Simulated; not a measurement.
**Vibrations of CsH (Fm-3m) by finite displacements**

```
CELL_PARAMETERS angstrom
0.00000 3.12509 3.12509
3.12509 0.00000 3.12509
3.12509 3.12509 0.00000
ATOMIC_POSITIONS crystal
Cs 0.00000 0.00000 0.00000
H 0.50000 0.50000 0.50000
```

Conventional cell: a = 6.250 Å, b = 6.250 Å, c = 6.250 Å, α = 90.00°, β = 90.00°, γ = 90.00°. Around Cs (atom 1) lie 6 H at 3.13 Å. Around H (atom 2) lie 6 Cs at 3.13 Å.

Computed, not measured; unless marked otherwise by PBEsol, all-electron LAPW, scalar-relativistic. k mesh 6×6×6, fixed occupations, basis error target 0.5 meV/atom. The cell was relaxed by PAW under this functional, which moved its volume by -6 % from the database entry's.

Atoms are displaced by 0.01 Å in the smallest supercells that hold the wave vectors of a 2×2×2 mesh. Negative values stand for unstable modes. The zone centre has no LO-TO term.

(1) What are the phonon energies at the solved wave vectors, in cm⁻¹?

(2) Is the structure dynamically stable at these wave vectors?

(3) How do the optical zone-centre modes decompose, and which are active?

(4) How well do frozen-core PAW files reproduce these all-electron values?

(5) The cell is scaled evenly to 59.209 and 62.872 Å³ (from 61.040), with free atoms relaxed and the shape held. What are the mode Grüneisen parameters γ = −d ln ω/d ln V?

(6) Linear response on PAW files adds the field. What are the dielectric tensor, the Born charges and the LO shift?

Answers

(1) 

| q | point | modes (cm⁻¹) |
| --- | --- | --- |
| 0.000 0.000 0.000 | Gamma | 402.3 (×3) |
| 0.500 0.000 0.000 | L | 38.4 (×2), 64.6, 506.1 (×2), 699.2 |
| 0.500 0.500 0.000 | X | 33.8 (×2), 61.1, 427.8 (×2), 488.1 |

(2) Yes, no mode is unstable there; wave vectors off this mesh aren't tested.

(3) Point group m-3m: Γ_opt = T1u.

```
label   cm⁻¹  activity    mostly
  T1u  402.3        IR  H (99 %)
```

(4) With a cutoff of 420 eV and displacements of 0.0025 Å, the r.m.s. difference over the modes is 0.3 cm⁻¹; the largest difference is 488.7 (PAW) against 488.1 cm⁻¹ (LAPW).

(5) For the highest mode, 718.4 cm⁻¹ in the small cell and 681.0 in the large one give γ ≈ 0.89. From the change of the dynamical matrix on each mode:

```tsv
point	cm⁻¹	γ
Gamma	402.3	1.87
L	38.4	1.57
L	64.6	0.58
L	506.1	1.65
L	699.2	0.89
X	33.8	-1.15
X	61.1	0.23
X	427.8	1.55
X	488.1	1.00
```

Weighted by the modes' heat capacities at 300 K, the mean on this mesh is 0.87; it moves with the q mesh, and a coarse one overweights the zone boundary. Rows under −0.05 (1 here) are modes that soften under compression and pull towards negative thermal expansion.

(6) ε∞ = (3.30, 3.30, 3.30) along x, y, z with local fields. Born charges (xx, yy, zz): Cs1 (1.13, 1.13, 1.13); H2 (-1.13, -1.13, -1.13). The highest zone-centre mode lies at 402.6 cm⁻¹ without the macroscopic field and at 689.8 cm⁻¹ with it, for q along x. Lyddane-Sachs-Teller then gives ε₀ = ε∞ (ω_LO/ω_TO)² = 9.68. With the ions free to follow the field, the program's ε₀ is (9.68, 9.68, 9.68).

Limits of these numbers: the frozen-core PAW files of the compared runs were fitted under PBE, their cores solved anew for this functional; semilocal gaps are low, and ε∞ tends to come out large.

Cost: 3 of the runs behind this (PBEsol phonon) took 19 to 76 s of wall time each, on one thread of Intel Xeon Platinum 8259CL (Skylake/Cascade Lake). Launch command: `dft run input.yaml --threads 1 --pin off --max-ram 3072MiB --backend cpu --events-out ev --progress --plain --runs-dir out`. The hosts were shared, so the times are rough. The program was a development build.
